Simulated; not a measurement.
# InGaP₂: the gap against volume

InGaP₂, R3m, a = 4.053 Å, c = 19.936 Å. The structure is a Materials Project entry; whether it is the stable form wasn't checked. The program: PBE, PAW, 420 eV, Γ-centred 12×12×12 mesh on 4 atoms, Gaussian smearing 0.02 eV; no spin polarisation. Shape and atoms are relaxed at each volume; x = ln(V/V0) with V0 = 23.638 Å³/atom. The gap is read at the mesh points alone.

```
      x gap y (eV)
-0.0619       0.828
-0.0305           ?
 0.0000       0.534
 0.0296       0.390
 0.0583       0.249
```

Task: Fit a straight line to the other rows, give the volume deformation potential of the gap and its pressure coefficient, and predict the missing gap. B0 = 65.6 GPa.

Result: Means x = 0.006500, y = 0.50025; Σ(Δx)² = 0.007938, ΣΔxΔy = -0.03820; the slope is their ratio. y = 0.5315 − 4.812 x. The slope is the deformation potential a = dE_g/d ln V = -4.81 eV, and dE_g/dP = −a/B0 = 73.4 meV/GPa. At x = -0.0305 the fit asked for gives 0.678 eV. The run gave 0.681 eV, so the fit is 0.003 eV too low, within twice the rms miss on the fitted rows (0.002 eV).

Semilocal functionals give gaps under the measured ones; changes of the gap mostly carry over better.

Wall times with 4 atoms in the input, where recorded: PBE cell relaxation, 58 s on 2 threads; PBE fixed-volume relaxation (4 runs), 2.2 to 4 min each on one thread. They ran on various AMD EPYC, Arm Neoverse and Intel Xeon processors. The times give a sense of scale, and aren't a controlled comparison. The hosts were shared with other jobs. The program was a development build.
